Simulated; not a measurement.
KBr, DFT, r2SCAN, all-electron LAPW, scalar-relativistic, run on 1 thread of Arm Neoverse V2 on a shared host.

Structure from Materials Project entry mp-23251 (possibly hypothetical), not relaxed further. The listed cell was then made from it by scaling, straining or moving an atom.

Command: `dft run input.yaml --threads 1 --pin off --max-ram 2048MiB --backend cpu --events-out ev --progress --plain --runs-dir out`

```yaml
crystal:
  lattice:
    - [0.0329454097, 3.2945409698, 3.2945409698]
    - [3.2945409698, 0.0329454097, 3.2945409698]
    - [3.3274863795, 3.3274863795, 0.0]
  atoms:
    - { symbol: K, position: [0.0, 0.0, 0.0] }
    - { symbol: Br, position: [0.5, 0.5, 0.5] }
kpoints:
  mp_grid: { grid: [7, 7, 7] }
scf:
  occupations: { method: fermi_dirac, width: 0.02 }
hamiltonian:
  xc: r2scan
  pseudopotentials: { kind: all_electron, lapw: { basis_error: 0.0005 } }
output:
  forces: true
  stress: true
  eigenvalues: true
```

(1) How large is the problem that the program sets up?

(2) Estimate the wall time.

(3) And the same cell and mesh by frozen-core PAW, asked for forces, stress, eigenvalues, efg, write_density, write_potential, elf, on the same hardware?

(4) And the same cell and mesh by crystal-made all-electron datasets, asked for forces, stress, eigenvalues, efg, on the same hardware?

Results:

(1) 64 irreducible k-points, 279 plane waves at Γ, 21 bands.

(2) 11 s of wall time for 7 SCF iterations. Times on shared machines scatter by tens of per cent.

(3) 10 s.

(4) 11 s.
